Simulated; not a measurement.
## As: the effect of functional

The system is As.

```
CELL_PARAMETERS angstrom
2.64849 0.00000 0.00000
0.00000 2.64849 0.00000
0.00000 0.00000 2.64849
ATOMIC_POSITIONS crystal
As 0.50000 0.50000 0.50000
```

This isn't the form of As at room conditions, which is rhombohedral.

The cell isn't the ideal one: volume scaled by 0.94.

Alike in all runs:

* Program: an electronic-structure code
* Task: single point
* Potentials or basis: all-electron LAPW, scalar-relativistic
* Basis error allowed: 0.001 eV/atom
* k mesh: 10 × 10 × 10
* Occupations: fermi-dirac, width 0.05 eV
* Spin: no spin polarisation

```tsv
functional	cutoff	pressure (GPa)
LDA	251 eV (chosen from the basis error)	?
PBEsol	251 eV (chosen from the basis error)	4.4
r2SCAN	250 eV (chosen from the basis error)	6.2
```

Problem. What does the run with functional LDA give?

Solution. Pressure 2.6 GPa.

Wall-clock times: PBEsol single point, 2.9 s; LDA single point, 3 s; r2SCAN single point, 4.4 s. They ran on one thread of AMD EPYC 7R43 (Zen 3). The times give a sense of scale, and aren't a controlled comparison. The hosts were shared with other jobs. The program was a development build.
